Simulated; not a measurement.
# Ti$_{2}$Cd: what symmetry allows forces and stress to be

```
CELL_PARAMETERS angstrom
-1.43250 1.43250 6.71000
1.43250 -1.43250 6.71000
1.43250 1.43250 -6.71000
ATOMIC_POSITIONS crystal
Ti 0.32400 0.32400 0.00000
Ti 0.67600 0.67600 0.00000
Cd 0.03141 0.00000 0.03141
```

These are results of DFT PBE, scalar-relativistic, plane waves, PAW, not measurements.

Settings: cutoff 420 eV, Γ-centred mesh 18×18×18 on the computed 3-atom cell, Gaussian smearing of 0.10 eV; no spin polarisation.

This distorted cell has space group Imm2, with 4 operations.

Q: Without a calculation: in which directions can each atom feel a force?

A: A force must be left unchanged by every operation that keeps its atom in place, so it lies in the space that those operations leave fixed. Atoms that the group maps onto each other feel forces of one size.
```tsv
atom	site symmetry	operations at the site	equivalent to atom	allowed force (Cartesian)
Ti1	m..	2	1	in the plane normal to (1.00, 0.00, 0.00)
Ti2	m..	2	1	in the plane normal to (1.00, 0.00, 0.00)
Cd3	mm2	4	3	along (0.00, 1.00, 0.00)
```

That leaves 3 independent force components of 9, tied by 1 condition that the forces sum to zero, so 2 remain. A relaxation in this cell that keeps the symmetry moves the atoms in these directions alone.

Q: And the stress tensor?

A: It must be invariant under the point group, which leaves 3 independent components: yz, xz, xy vanish.

Q: Do the computed values obey this?

A: Yes. Forces (eV/Å):
```
Ti1  0.000  0.095 -0.211
Ti2  0.000  0.095  0.211
Cd3  0.000 -0.190  0.000
```

Stress (GPa, compression positive, xx yy zz yz xz xy): 0.29 0.26 0.36 0.00 0.00 0.00. The program imposes the same operations on density, forces and stress, so this confirms the analysis and is no independent test of the calculation.

Timing: the PBE single point behind this (3 atoms in its input) took 95 s of wall time on one thread (processor not recorded). The program was a development build.
